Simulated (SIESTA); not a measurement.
# HfN in SIESTA: convergence with real-space mesh cutoff

Input of the first run (real-space mesh cutoff 100 Ry); the others differ in this setting and in those tied to it:

The input run.py:

```python
from ase import Atoms
from ase.calculators.siesta import Siesta
from ase.units import Ry, GPa

atoms = Atoms(
    ['Hf', 'N'],
    cell=[
        [0.0, 2.256, 2.256],
        [2.256, 0.0, 2.256],
        [2.256, 2.256, 0.0],
    ],
    scaled_positions=[
        [0.025578, 0.011518, -0.01355],
        [0.486813, 0.502851, 0.51365],
    ],
    pbc=True,
)

fdf = {
    'SCFMustConverge': False,
    'OccupationFunction': 'FD',
    'ElectronicTemperature': '0.05 eV',
    'MaxSCFIterations': '120',
    'SCF.Mixer.Method': 'Pulay',
    'SCF.Mixer.Weight': '0.25',
    'SCF.Mixer.History': '8',
    'SCF.DM.Tolerance': '5.0e-05',
    'SCF.H.Tolerance': '1.0e-03 eV',
    'WriteForces': 'true',
    'Charge.Mulliken': 'end',
}
calc = Siesta(
    label="HfN",
    command="siesta < PREFIX.fdf > PREFIX.out",
    pseudo_path="pseudos",
    pseudo_qualifier="",
    xc=('GGA', 'PBE'),
    basis_set="DZP",
    mesh_cutoff=100 * Ry,
    energy_shift=0.002 * Ry,
    kpts=[8, 8, 8],
    spin="non-polarized",
    fdf_arguments=fdf,
)
atoms.calc = calc

print(f"energy = {atoms.get_potential_energy():.6f} eV")
free = atoms.get_potential_energy(force_consistent=True)
print(f"free energy = {free:.6f} eV")
print("forces (eV/A):")
print(atoms.get_forces(apply_constraint=False).round(6))
print("stress (GPa, Voigt order, tension positive):", (atoms.get_stress() / GPa).round(4))
```

Potentials or basis: PseudoDojo 0.4 standard (PBE files), DZP (energy shift 0.002 Ry).

Command:

```console
$ python run.py
```

The cell isn't the ideal one: atoms moved at random, drawn with an rms of 0.05 Å.

Hardware: 1 thread of Arm Neoverse V2, on a shared host.

Question: The values tried are 100 Ry, 150 Ry, 200 Ry, 300 Ry, 400 Ry, 500 Ry, 700 Ry, 900 Ry, 1200 Ry, loosest first. From which on does the largest force stay within 0.005 eV/Å of the tightest run that finished?

Answer: From 300 Ry on.

| real-space mesh cutoff | energy less the tightest run, at zero smearing (meV/atom) | pressure (GPa) | largest force (eV/Å) | SCF cycles | CPU time (s) | peak memory (GiB) |
| --- | --- | --- | --- | --- | --- | --- |
| 100 Ry | -27.74 | 14.30 | - | 9 | 20 | 0.16 |
| 150 Ry | -7.17 | 13.77 | 1.488 | 9 | 22 | 0.16 |
| 200 Ry | -2.04 | 13.65 | 1.492 | 9 | 25 | 0.17 |
| 300 Ry | -0.49 | 13.67 | 1.486 | 9 | 31 | 0.19 |
| 400 Ry | -0.36 | 13.65 | 1.487 | 9 | 34 | 0.2 |
| 500 Ry | -0.15 | 13.63 | 1.490 | 9 | 41 | 0.22 |
| 700 Ry | -0.02 | 13.62 | 1.487 | 9 | 70 | 0.31 |
| 900 Ry | -0.02 | 13.62 | 1.487 | 9 | 70 | 0.31 |
| 1200 Ry | 0.00 | 13.61 | 1.486 | 9 | 120 | 0.47 |

Against the tightest run, the energy stays within 1 meV/atom from 300 Ry on; the pressure stays within 0.1 GPa from 200 Ry on. Values are those asked for, which the program may round to a finer grid. The tightest run that finished is the yardstick and may itself not be fully converged.

Caveat, for the tightest run too: semicore shells carry a single zeta, which can move pressures by several GPa and volumes by a few percent; the basis of atomic orbitals isn't converged, which shifts pressures, moduli and gaps. The run has no spin-orbit coupling, so splittings on Hf are missing.
